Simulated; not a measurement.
# TaP: strain energy, fitted

TaP, P-6m2, a = 3.282 Å, c = 3.317 Å. The structure is a Materials Project entry; whether it is the stable form wasn't checked. The program: PBEsol, PAW, 420 eV, Γ-centred 15×15×12 mesh on 2 atoms, Gaussian smearing 0.10 eV; no spin polarisation. Series: biaxial strain in the a-b plane, c and atoms relaxed; x is the strain in per cent. y is the free energy over the unstrained cell, V0 = 15.472 Å³/atom.

```tsv
x (%)	y (meV/atom)
-3.0	?
-2.0	12.51
-1.0	3.01
0.0	0.00
1.0	2.93
2.0	11.60
3.0	25.76
```

Task: Fit y = c2 x² + c3 x³ to the other rows, turn c2 into a modulus, and predict the missing energy.

Result: Least squares on the rows shown. y = 3.0167 x² − 0.052271 x³. In eV per unit strain² c2 is 30.17; M is the biaxial modulus (E = M V0 ε²): 30.17 × 160.2 / (15.472) = 312 GPa. At x = -3.0 the fit asked for gives 28.56 meV/atom. The run gave 28.82 meV/atom, so the fit is 0.26 meV/atom too low, 0.9 % of the span of the series, against an rms of 0.04 meV/atom on the fitted rows. The row lies outside the fitted range. With a term in x⁴ added, a fit to the same known rows predicts 28.86 meV/atom, so most of the miss is curvature that the known rows already hold.

Spin–orbit coupling is left out, which can shift energies with elements as heavy as these.

Wall time of the runs with 2 atoms in the input, where recorded: PBEsol single point, 7.3 s; PBEsol cell relaxation (6 runs), 37 to 40 s each. They ran on one thread (processor not recorded). This isn't a like-for-like benchmark. The program was a development build.
